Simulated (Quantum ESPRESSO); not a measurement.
# Mo4C3 in Quantum ESPRESSO: work function with PBE

Aim: the work function of Mo4C3 with PBE.

Program: Quantum ESPRESSO 7.5. These are calculated values, not measurements. Logs are shortened: lines on timing, memory, paths and dates and some standing lists are left out, and cuts for length are marked.

### 1 The structure

The cell holds a slab with vacuum, 7 atoms: a = 2.912 Å, b = 2.912 Å, c = 23.461 Å, α = 90.00°, β = 90.00°, γ = 120.00°.

### 2 Work function, PBE

The input, pw.in:

```
&CONTROL
  calculation = 'scf'
  prefix = 'pwscf'
  outdir = './tmp'
  pseudo_dir = './pseudo'
  tprnfor = .true.
  disk_io = 'low'
/
&SYSTEM
  ibrav = 0
  celldm(1) = 8
  nat = 7
  ntyp = 2
  ecutwfc = 82
  nbnd = 45
  occupations = 'smearing'
  smearing = 'fd'
  degauss = 0.00367493
/
&ELECTRONS
  conv_thr = 7d-09
  electron_maxstep = 150
  mixing_beta = 0.3
  mixing_mode = 'local-TF'
/
ATOMIC_SPECIES
Mo    95.9500 Mo.upf
C     12.0110 C.upf
CELL_PARAMETERS alat
  0.6878582855900  -0.0000000000000   0.0000000000000
 -0.3439291427784   0.5957027495286   0.0000000000000
  0.0000000000000   0.0000000000000   5.5418897574891
ATOMIC_POSITIONS crystal
Mo     0.0000000000    0.0000000000    0.3196776405
C      0.3333333300    0.6666666600    0.3797850937
Mo     0.0000000000    0.0000000000    0.4398925468
C      0.3333333300    0.6666666600    0.5000000000
Mo     0.0000000000    0.0000000000    0.5601074532
C      0.3333333300    0.6666666600    0.6202149063
Mo     0.0000000000    0.0000000000    0.6803223595
K_POINTS automatic
10 10 1 0 0 0
```

The input, pp_density.in:

```
&INPUTPP
  prefix = 'pwscf'
  outdir = './tmp'
  filplot = 'density.dat'
  plot_num = 0
/
&PLOT
  nfile = 1
  filepp(1) = 'density.dat'
  iflag = 3
  output_format = 6
  fileout = 'density.cube'
/
```

The input, pp_potential.in:

```
&INPUTPP
  prefix = 'pwscf'
  outdir = './tmp'
  filplot = 'potential.dat'
  plot_num = 11
/
&PLOT
  nfile = 1
  filepp(1) = 'potential.dat'
  iflag = 3
  output_format = 6
  fileout = 'potential.cube'
/
```

The input, pp_elf.in:

```
&INPUTPP
  prefix = 'pwscf'
  outdir = './tmp'
  filplot = 'elf.dat'
  plot_num = 8
/
&PLOT
  nfile = 1
  filepp(1) = 'elf.dat'
  iflag = 3
  output_format = 6
  fileout = 'elf.cube'
/
```

Potentials or basis: PseudoDojo 0.4.1 SR PBE standard.

Command:

```console
$ OMP_NUM_THREADS=1 pw.x -in pw.in > pw.out
$ OMP_NUM_THREADS=1 pp.x -in pp_density.in > pp_density.out
$ OMP_NUM_THREADS=1 pp.x -in pp_potential.in > pp_potential.out
$ OMP_NUM_THREADS=1 pp.x -in pp_elf.in > pp_elf.out
```

pw.out:

```text
This program is part of the open-source Quantum ESPRESSO suite
     for quantum simulation of materials; please cite
         "P. Giannozzi et al., J. Phys.:Condens. Matter 21 395502 (2009);
         "P. Giannozzi et al., J. Phys.:Condens. Matter 29 465901 (2017);
         "P. Giannozzi et al., J. Chem. Phys. 152 154105 (2020);
     in publications or presentations arising from this work. More details at

     Message from routine setup:
     using ibrav=0 with symmetry is DISCOURAGED, use correct ibrav instead

     G-vector sticks info
     --------------------
     sticks:   dense  smooth     PW     G-vecs:    dense   smooth      PW
     Sum         673     673    199               116547   116547   18347

     Using Slab Decomposition

     bravais-lattice index     =            0
     lattice parameter (alat)  =       8.0000  a.u.
     unit-cell volume          =    1162.6699 (a.u.)^3
     number of atoms/cell      =            7
     number of atomic types    =            2
     number of electrons       =        68.00
     number of Kohn-Sham states=           45
     kinetic-energy cutoff     =      82.0000  Ry
     charge density cutoff     =     328.0000  Ry
     scf convergence threshold =      7.0E-09
     mixing beta               =       0.3000
     number of iterations used =            8  local-TF  mixing
     Exchange-correlation= PBE
                           (   1   4   3   4   0   0   0)

     celldm(1)=   8.000000  celldm(2)=   0.000000  celldm(3)=   0.000000
     celldm(4)=   0.000000  celldm(5)=   0.000000  celldm(6)=   0.000000

     crystal axes: (cart. coord. in units of alat)
               a(1) = (   0.687858  -0.000000   0.000000 )
               a(2) = (  -0.343929   0.595703   0.000000 )
               a(3) = (   0.000000   0.000000   5.541890 )

     reciprocal axes: (cart. coord. in units 2 pi/alat)
               b(1) = (  1.453788  0.839345 -0.000000 )
               b(2) = (  0.000000  1.678690 -0.000000 )
               b(3) = ( -0.000000 -0.000000  0.180444 )

     PseudoPot. # 1 for Mo read from file:
     Mo.upf
     Pseudo is Norm-conserving + core correction, Zval = 14.0
     Generated using ONCVPSP code by D. R. Hamann
     Using radial grid of 1640 points,  6 beta functions with:
                l(1) =   0
                l(2) =   0
                l(3) =   1
                l(4) =   1
                l(5) =   2
                l(6) =   2

     PseudoPot. # 2 for C  read from file:
     C.upf
     Pseudo is Norm-conserving + core correction, Zval =  4.0
     Generated using ONCVPSP code by D. R. Hamann
     Using radial grid of 1248 points,  4 beta functions with:
                l(1) =   0
                l(2) =   0
                l(3) =   1
                l(4) =   1

     atomic species   valence    mass     pseudopotential
     Mo               14.00    95.95000     Mo( 1.00)
     C                 4.00    12.01100     C ( 1.00)

     12 Sym. Ops. (no inversion) found

   Cartesian axes

     site n.     atom                  positions (alat units)
         1        Mo     tau(   1) = (   0.0000000   0.0000000   1.7716182  )
         2        C      tau(   2) = (   0.0000000   0.3971352   2.1047271  )
         3        Mo     tau(   3) = (   0.0000000   0.0000000   2.4378360  )
         4        C      tau(   4) = (   0.0000000   0.3971352   2.7709449  )
         5        Mo     tau(   5) = (   0.0000000   0.0000000   3.1040538  )
         6        C      tau(   6) = (   0.0000000   0.3971352   3.4371626  )
         7        Mo     tau(   7) = (   0.0000000   0.0000000   3.7702715  )

     number of k points=    14  Fermi-Dirac smearing, width (Ry)=  0.0037
                       cart. coord. in units 2pi/alat
        k(    1) = (   0.0000000   0.0000000   0.0000000), wk =   0.0200000
        k(    2) = (   0.0000000   0.1678690   0.0000000), wk =   0.1200000
        k(    3) = (   0.0000000   0.3357379   0.0000000), wk =   0.1200000
        k(    4) = (   0.0000000   0.5036069   0.0000000), wk =   0.1200000
        k(    5) = (   0.0000000   0.6714758   0.0000000), wk =   0.1200000
        k(    6) = (   0.0000000  -0.8393448   0.0000000), wk =   0.0600000
        k(    7) = (   0.1453788   0.2518034   0.0000000), wk =   0.1200000
        k(    8) = (   0.1453788   0.4196724   0.0000000), wk =   0.2400000
        k(    9) = (   0.1453788   0.5875414   0.0000000), wk =   0.2400000
        k(   10) = (   0.1453788   0.7554103   0.0000000), wk =   0.2400000
        k(   11) = (   0.2907576   0.5036069   0.0000000), wk =   0.1200000
        k(   12) = (   0.2907576   0.6714758   0.0000000), wk =   0.2400000
        k(   13) = (   0.2907576   0.8393448   0.0000000), wk =   0.1200000
        k(   14) = (   0.4361363   0.7554103   0.0000000), wk =   0.1200000

     Dense  grid:   116547 G-vectors     FFT dimensions: (  32,  32, 256)

     Initial potential from superposition of free atoms

     starting charge      67.9941, renormalised to      68.0000

     negative rho (up, down):  2.414E-05 0.000E+00
     Starting wfcs are   52 randomized atomic wfcs

     Self-consistent Calculation

     iteration #  1     ecut=    82.00 Ry     beta= 0.30
     Davidson diagonalization with overlap
     ethr =  1.00E-02,  avg # of iterations =  2.1

     total energy              =    -598.41101012 Ry
     estimated scf accuracy    <       4.74994910 Ry

     iteration #  2     ecut=    82.00 Ry     beta= 0.30
     Davidson diagonalization with overlap
     ethr =  6.99E-03,  avg # of iterations =  1.0

     total energy              =    -597.77083609 Ry
     estimated scf accuracy    <       2.37565329 Ry

     iteration #  3     ecut=    82.00 Ry     beta= 0.30
     Davidson diagonalization with overlap
     ethr =  3.49E-03,  avg # of iterations =  3.2
[... 43 lines left out ...]
     total energy              =    -598.22173096 Ry
     estimated scf accuracy    <       0.00245030 Ry

     iteration # 10     ecut=    82.00 Ry     beta= 0.30
     Davidson diagonalization with overlap
     ethr =  3.60E-06,  avg # of iterations =  2.9

     negative rho (up, down):  2.646E-03 0.000E+00

     total energy              =    -598.22101644 Ry
     estimated scf accuracy    <       0.00220703 Ry

     iteration # 11     ecut=    82.00 Ry     beta= 0.30
     Davidson diagonalization with overlap
     c_bands:  1 eigenvalues not converged
     ethr =  3.25E-06,  avg # of iterations =  6.3

     negative rho (up, down):  2.902E-03 0.000E+00

     total energy              =    -598.22099739 Ry
     estimated scf accuracy    <       0.00603647 Ry

     iteration # 12     ecut=    82.00 Ry     beta= 0.30
     Davidson diagonalization with overlap
     ethr =  3.25E-06,  avg # of iterations =  4.1

     total energy              =    -598.22137898 Ry
     estimated scf accuracy    <       0.00052573 Ry

     iteration # 13     ecut=    82.00 Ry     beta= 0.30
     Davidson diagonalization with overlap
     ethr =  7.73E-07,  avg # of iterations =  6.0

     negative rho (up, down):  3.793E-04 0.000E+00
[... 58 lines left out ...]
     total energy              =    -598.22169976 Ry
     estimated scf accuracy    <       0.00000001 Ry

     iteration # 21     ecut=    82.00 Ry     beta= 0.30
     Davidson diagonalization with overlap
     ethr =  1.49E-11,  avg # of iterations =  4.1

     total energy              =    -598.22169981 Ry
     estimated scf accuracy    <       0.00000001 Ry

     iteration # 22     ecut=    82.00 Ry     beta= 0.30
     Davidson diagonalization with overlap
     ethr =  1.49E-11,  avg # of iterations =  2.9

     End of self-consistent calculation

          k = 0.0000 0.0000 0.0000 ( 14461 PWs)   bands (ev):

   -54.7081 -54.6662 -54.5309 -54.5301 -29.2324 -28.9703 -28.6929 -28.5387
   -28.3679 -28.3679 -28.3293 -28.3293 -28.1149 -28.1149 -28.1146 -28.1146
    -6.5648  -5.6283  -4.3226  -0.3498   1.0026   2.4462   2.6703   3.3196
     3.3196   3.7643   3.7643   4.2168   4.2168   5.7953   5.8018   5.8018
     5.9116   6.0892   6.0892   6.7555   6.7555   7.1722   7.8881   7.8881
     7.9356   8.6382   8.6382   9.0152  10.9810

          k = 0.0000 0.1679 0.0000 ( 14481 PWs)   bands (ev):

   -54.6974 -54.6558 -54.5210 -54.5201 -29.2151 -28.9559 -28.6815 -28.5277
   -28.4525 -28.4109 -28.3869 -28.3476 -28.1917 -28.1914 -28.1324 -28.1321
    -6.3575  -5.4865  -4.3079  -0.0919   1.1621   2.6038   2.6797   3.1175
     3.3708   3.5187   3.8371   3.9281   4.0392   5.2828   5.6524   5.6725
     5.9102   6.0627   6.2736   6.2779   6.7617   7.1658   7.2212   7.8012
     8.5673   9.1058   9.1638   9.7273  10.9273
[... 12 lines left out ...]
   -54.6345 -54.5940 -54.4620 -54.4612 -29.1127 -28.9338 -28.8894 -28.8556
   -28.6345 -28.6274 -28.6048 -28.4967 -28.4623 -28.4532 -28.2339 -28.2335
    -5.0564  -4.6883  -4.3314   0.6825   0.9103   1.4699   1.5167   3.0341
     3.0549   3.2316   3.6856   3.7432   4.5569   4.5759   4.9861   5.0088
     5.6916   5.7431   7.6738   7.7268   7.7791   7.9308   8.0903   8.1508
     8.2487   9.8619   9.9831  11.2418  11.3741

          k = 0.0000 0.6715 0.0000 ( 14604 PWs)   bands (ev):

   -54.6061 -54.5661 -54.4354 -54.4346 -29.1394 -29.0745 -29.0658 -28.8368
   -28.8181 -28.8098 -28.5790 -28.5451 -28.4997 -28.4329 -28.2787 -28.2782
    -4.4189  -4.3510  -4.3364   0.2552   0.2814   1.0469   1.2084   2.6549
     2.7572   2.9181   3.5427   3.5444   4.2863   4.8632   5.0865   5.7734
     6.6323   6.7187   7.9974   8.1817   8.3314   8.3404   8.8049   9.2963
     9.3334   9.9686  10.0469  10.7115  12.1255

          k = 0.0000-0.8393 0.0000 ( 14590 PWs)   bands (ev):

   -54.5952 -54.5554 -54.4252 -54.4245 -29.2167 -29.1491 -29.0475 -28.8893
   -28.8886 -28.8144 -28.5672 -28.5634 -28.5174 -28.4216 -28.2957 -28.2952
    -4.4137  -4.1990  -4.0972   0.0234   0.0339   0.8758   1.1084   2.5200
     2.6202   2.7831   3.4213   3.4583   4.1625   4.9260   5.1212   6.1686
     7.2078   7.3648   7.9374   8.3562   8.5198   8.8112   9.4270   9.8671
     9.8886  10.0428  10.1833  10.3311  11.9061

          k = 0.1454 0.2518 0.0000 ( 14528 PWs)   bands (ev):

   -54.6781 -54.6368 -54.5028 -54.5020 -29.1837 -28.9301 -28.6627 -28.5954
   -28.5505 -28.5076 -28.4274 -28.3866 -28.3233 -28.3228 -28.1698 -28.1694
    -5.9732  -5.2342  -4.2958   0.3376   1.4064   2.2483   2.7577   2.8391
     3.3042   3.3257   3.7659   3.8554   3.9082   4.8856   5.1353   5.2150
     5.7633   5.8883   6.5395   6.7046   6.8476   7.2675   7.4665   7.6704
     8.4022   9.7166   9.8964  10.6315  10.9266

          k = 0.1454 0.4197 0.0000 ( 14574 PWs)   bands (ev):
[... 46 lines left out ...]
   -54.5864 -54.5468 -54.4170 -54.4162 -29.1185 -29.0539 -29.0331 -28.8041
   -28.7988 -28.7965 -28.7518 -28.6991 -28.5576 -28.4678 -28.4672 -28.4126
    -4.2383  -4.0293  -3.8332   0.2413   0.5095   0.6312   1.4661   1.8919
     2.6732   2.6818   2.8474   3.9658   4.8466   5.0070   5.3783   5.6838
     6.1408   6.2725   7.0812   8.2858   8.5899   8.7853   9.0925   9.6776
    10.0653  10.0690  11.1082  11.3148  11.7658

          k = 0.4361 0.7554 0.0000 ( 14660 PWs)   bands (ev):

   -54.5831 -54.5435 -54.4139 -54.4131 -29.0389 -29.0276 -28.9768 -28.8655
   -28.8092 -28.7982 -28.7237 -28.7226 -28.5738 -28.5730 -28.5537 -28.4091
    -4.1622  -3.9624  -3.7343  -0.0641   0.6870   1.0627   1.5450   1.8972
     2.2353   2.5591   2.8194   4.1988   5.3347   5.3709   5.4564   5.5386
     5.7654   5.8879   6.6350   8.0261   8.4669   8.7695   8.9467   9.5037
     9.7777  10.3838  11.1122  11.3486  12.4723

     the Fermi energy is     6.6770 ev

!    total energy              =    -598.22169979 Ry
     estimated scf accuracy    <          1.4E-09 Ry
     smearing contrib. (-TS)   =      -0.00289824 Ry
     internal energy E=F+TS    =    -598.21880154 Ry

     The total energy is F=E-TS. E is the sum of the following terms:
     one-electron contribution =   -5023.27627983 Ry
     hartree contribution      =    2522.75287268 Ry
     xc contribution           =     -95.00123754 Ry
     ewald contribution        =    1997.30584314 Ry

     convergence has been achieved in  22 iterations

     Forces acting on atoms (cartesian axes, Ry/au):

     atom    1 type  1   force =    -0.00000000   -0.00000000    0.04142726
     atom    2 type  2   force =     0.00000000    0.00000000   -0.03599520
     atom    3 type  1   force =     0.00000000    0.00000000   -0.01509813
     atom    4 type  2   force =     0.00000000    0.00000000    0.00000000
     atom    5 type  1   force =     0.00000000    0.00000000    0.01509813
     atom    6 type  2   force =     0.00000000    0.00000000    0.03599520
     atom    7 type  1   force =     0.00000000   -0.00000000   -0.04142726

     Total force =     0.080496     Total SCF correction =     0.000181

=------------------------------------------------------------------------------=
   JOB DONE.
=------------------------------------------------------------------------------=
```

It took 5.4 min on 1 thread of Arm Neoverse V1, shared host; peak memory 0.33 GiB.

Results:

```
Free energy                     : -8139.2209 eV
Largest force                   : 1.065 eV/Å
Band gap on the k mesh          : none (metal or under the smearing width)
Work function of the upper face : 4.53 eV
Work function of the lower face : 4.53 eV
```

Forces on the atoms (eV/Å):
```
Mo   0.000  0.000  1.065
C    0.000  0.000 -0.925
Mo   0.000  0.000 -0.388
C    0.000  0.000  0.000
Mo   0.000  0.000  0.388
C    0.000  0.000  0.925
Mo   0.000  0.000 -1.065
```

Levels at points of the mesh, in eV from the Fermi level:
```tsv
k point	band 30	band 31	band 32	band 33	band 34	band 35	band 36	band 37	band 38	band 39
(0.00, 0.00, 0.00)	-0.88	-0.88	-0.88	-0.77	-0.59	-0.59	0.08	0.08	0.50	1.21
(0.00, -0.50, 0.00)	-1.75	-1.56	-0.51	0.53	0.69	1.26	1.68	1.84	2.13	2.75
```
